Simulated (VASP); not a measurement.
# Mg₂Ge: optical spectrum of independent particles, by functional and spin-orbit coupling

Mg₂Ge, Fm-3m (no. 225), 3 atoms in the cell.

| Functional | Spin-orbit coupling | ε at zero frequency, electronic | Direct gap on the mesh (eV) | Time (s) |
|---|---|---|---|---|
| PBE | no | 18.72 | 1.06 | 19 |
| LDA | no | 19.84 | 0.94 | 14 |
| PBEsol | no | 19.09 | 1.00 | 16 |
| r2SCAN | no | 13.93 | 1.62 | 76 |
| TB-mBJ | no | 14.25 | 1.60 | 69 |
| SCAN | no | 14.77 | 1.46 | 128 |
| PBE | yes | 18.76 | 0.99 | 72 |
| TB-mBJ | yes | 14.23 | 1.55 | 399 |

Limits: The pull between electron and hole is left out; rows 1, 2, 3, 4, 6, 7: the onset follows the functional's gap, which semilocal functionals usually make too small.

## Input of the first row

INCAR:
```
SYSTEM = Mg2Ge
PREC = Accurate
ENCUT = 360
ISMEAR = 0
SIGMA = 0.02
EDIFF = 1E-7
LASPH = .TRUE.
KPAR = 4
LWAVE = .TRUE.
LCHARG = .FALSE.
LOPTICS = .TRUE.
ALGO = Normal
NBANDS = 29
NEDOS = 2000
CSHIFT = 0.1
GGA = PE
```

KPOINTS:
```
k-points
0
Gamma
  10 10 10
```

POSCAR:
```
Mg2Ge
1.0
    0.0000000000      3.1890000000      3.1890000000
    3.1890000000      0.0000000000      3.1890000000
    3.1890000000      3.1890000000      0.0000000000
Ge Mg
1 2
Direct
    0.0000000000      0.0000000000      0.0000000000
    0.7500000000      0.7500000000      0.7500000000
    0.2500000000      0.2500000000      0.2500000000
```

Commands:
```
cat potpaw_PBE.64/Ge_d/POTCAR potpaw_PBE.64/Mg/POTCAR > POTCAR
mpirun -np 4 vasp_std > vasp.out
```

Changes of row 7 against the first:
```
- NBANDS = 29
+ NBANDS = 58
+ LSORBIT = True
+ MAGMOM = 9*0
+ GGA_COMPAT = False
- mpirun -np 4 vasp_std > vasp.out
+ mpirun -np 4 vasp_ncl > vasp.out
```

VASP 6.6.1 took 19 s on 4 cores (Intel Xeon 6975P-C (Granite Rapids)), a shared host.
